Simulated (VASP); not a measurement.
Crystal: La3Te4.

```
CELL_PARAMETERS angstrom
-4.80950 4.80950 4.80950
4.80950 -4.80950 4.80950
4.80950 4.80950 -4.80950
ATOMIC_POSITIONS crystal
La 0.25000 0.62500 0.37500
La 0.37500 0.25000 0.62500
La 0.75000 0.87500 0.12500
La 0.12500 0.75000 0.87500
La 0.62500 0.37500 0.25000
La 0.87500 0.12500 0.75000
Te 0.16600 0.16600 0.16600
Te 0.83400 0.50000 0.00000
Te 0.50000 0.00000 0.33400
Te 0.00000 0.83400 0.50000
Te 0.33400 0.50000 0.00000
Te 0.66600 0.66600 0.66600
Te 0.00000 0.33400 0.50000
Te 0.50000 0.00000 0.83400
```

```yaml
Program: VASP 6.6.1
Task: relaxation of cell and atoms
Functional: PBE
Potentials_or_basis: VASP PAW PBE potentials, release 64 (La, Te)
Cutoff: 300 eV
k_mesh: 3 × 3 × 3
Occupations: methfessel-paxton, width 0.1 eV
Spin: no spin polarisation
```

At the start: pressure 0.8 GPa; volume 31.79 Å³/atom.

**Question.** How do energy, volume and symmetry change on relaxing?

**Answer.** Over 8 steps the energy falls by 13.9 meV/atom and the volume is 32.40 Å³/atom (+1.9 %); space group I-43d (No. 220, to 0.05 Å).

The path:
| step | energy change (eV) | largest force (eV/Å) | pressure (GPa) | volume (Å³) |
| --- | --- | --- | --- | --- |
| 1 | 0.0000 | 0.4182 | 0.84 | 445.00 |
| 2 | -0.0719 | 0.3342 | -0.48 | 455.84 |
| 3 | -0.0743 | 0.3187 | -0.75 | 458.23 |
| 4 | -0.1388 | 0.2219 | -0.48 | 456.11 |
| 5 | -0.1937 | 0.0172 | 0.17 | 451.89 |
| 6 | -0.1937 | 0.0108 | 0.19 | 451.76 |
| 7 | -0.1948 | 0.0039 | -0.09 | 454.43 |
| 8 | -0.1951 | 0.0006 | -0.01 | 453.63 |

Final structure:
```
La Te
1.0
    -4.84040    4.84040    4.84040
     4.84040   -4.84040    4.84040
     4.84040    4.84040   -4.84040
La Te
6 8
Direct
  0.25000 0.62500 0.37500
  0.37500 0.25000 0.62500
  0.75000 0.87500 0.12500
  0.12500 0.75000 0.87500
  0.62500 0.37500 0.25000
  0.87500 0.12500 0.75000
  0.15302 0.15302 0.15302
  0.84698 0.50000 0.00000
  0.50000 0.00000 0.34698
  0.00000 0.84698 0.50000
  0.34698 0.50000 0.00000
  0.65302 0.65302 0.65302
  0.00000 0.34698 0.50000
  0.50000 0.00000 0.84698
```

Timing: the PBE cell relaxation behind this (14 atoms in its input) needed 3.6 min on 4 MPI ranks of Intel Xeon Platinum 8259CL (Skylake/Cascade Lake). Command: `mpirun -np 4 vasp_std > vasp.out`. The host was shared with other jobs, which can slow a run.
